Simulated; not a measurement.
GaN (F-43m), two-dimensional strain map

All numbers below come from DFT PBE, scalar-relativistic, plane waves, PAW. Cutoff 420 eV, Γ-centred 10×10×10 k-points, Gaussian smearing of 0.05 eV. No spin polarisation. Energies are free energies at this smearing, counted from the undisturbed cell; pressure is positive in compression.

Zero of the scan (as given, not relaxed at this level; it stands at 5.0 GPa; this zinc-blende form isn't the usual structure):

```
Ga N
1.0
     0.00000    2.25350    2.25350
     2.25350    0.00000    2.25350
     2.25350    2.25350    0.00000
Ga N
1 1
Direct
  0.00000 0.00000 0.00000
  0.75000 0.75000 0.75000
```

The cell is strained by p along both x and y and by q along z, fractional coordinates fixed. Points are written (p, q).

p was sampled at -0.050, -0.025, 0.000, 0.025, 0.050 and q at -0.050, -0.025, 0.000, 0.025, 0.050.

**Question.** Where on the computed points is the energy highest, and how high?

**Answer.** At (-0.050, -0.050): 235.5 meV/atom.

**Question.** Away from (0, 0), which computed point is lowest?

**Answer.** (0.000, 0.025): -3.0 meV/atom.

The map, in meV/atom:

```csv
p \ q,-0.050,-0.025,0.000,0.025,0.050
-0.050,235.5,169.4,120.4,87.7,70.6
-0.025,114.0,68.6,37.9,21.4,18.3
0.000,43.1,15.2,0.0,-3.0,5.8
0.025,15.3,2.1,-0.1,8.3,26.8
0.050,24.0,23.1,31.7,49.5,76.0
```

Cost: 25 of the runs behind this (PBE single point; inputs of 2 atoms) took 0.76 to 2 s of wall time each (median 1.4 s), on one thread of Intel Xeon 6975P-C (Granite Rapids). Launch command: `dft run input.yaml --threads 1 --pin off --max-ram 2560MiB --backend cpu --events-out ev --progress --plain --runs-dir out`. The hosts were shared, and the program was a development build.
